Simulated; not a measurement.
Crystal: MnAlGe.

```xyz
6
Lattice="3.9140 0.0000 0.0000 0.0000 3.9140 0.0000 0.0000 0.0000 5.9330" Properties=species:S:1:pos:R:3 pbc="T T T"
Ge    0.0000    1.9570    4.2718
Ge    1.9570    0.0000    1.6612
Mn    1.9570    1.9570    0.0000
Mn    0.0000    0.0000    0.0000
Al    0.0000    1.9570    1.6197
Al    1.9570    0.0000    4.3133
```

Base run:

```yaml
Program: an electronic-structure code
Functional: PBEsol
Potentials_or_basis: all-electron LAPW, scalar-relativistic
Cutoff: 281 eV
Density_cutoff: 1124 eV
Basis_error_allowed: 0.001 eV/atom
k_mesh: 7 × 7 × 5
Occupations: fermi-dirac, width 0.05 eV
Spin: collinear spin, ferromagnetic start
Starting_moments: "[0.0, 0.0, 4.0, 4.0, 0.0, 0.0] μB"
```

Its results: pressure -5.5 GPa; net moment 3.45 μB per cell; site moments Ge -0.06; Mn +1.80; Al -0.02 μB; largest force 0.762 eV/Å.

The run is repeated on the same cell with these changes: functional from PBEsol to LDA; basis error allowed from 0.001 eV/atom to 0.002 eV/atom. What comes out?

Pressure -9.4 GPa; net moment 3.36 μB per cell; site moments Ge -0.05; Mn +1.73; Al -0.02 μB; largest force 0.522 eV/Å.

Not every run made on this cell is shown here.

Wall time of the runs with 6 atoms in the input: LDA band structure, 49 s on 4 threads of Arm Neoverse V1; PBEsol single point, 96 s on 4 threads of AMD EPYC 7R43 (Zen 3). This isn't a like-for-like benchmark. The hosts were shared with other jobs. The program was a development build.
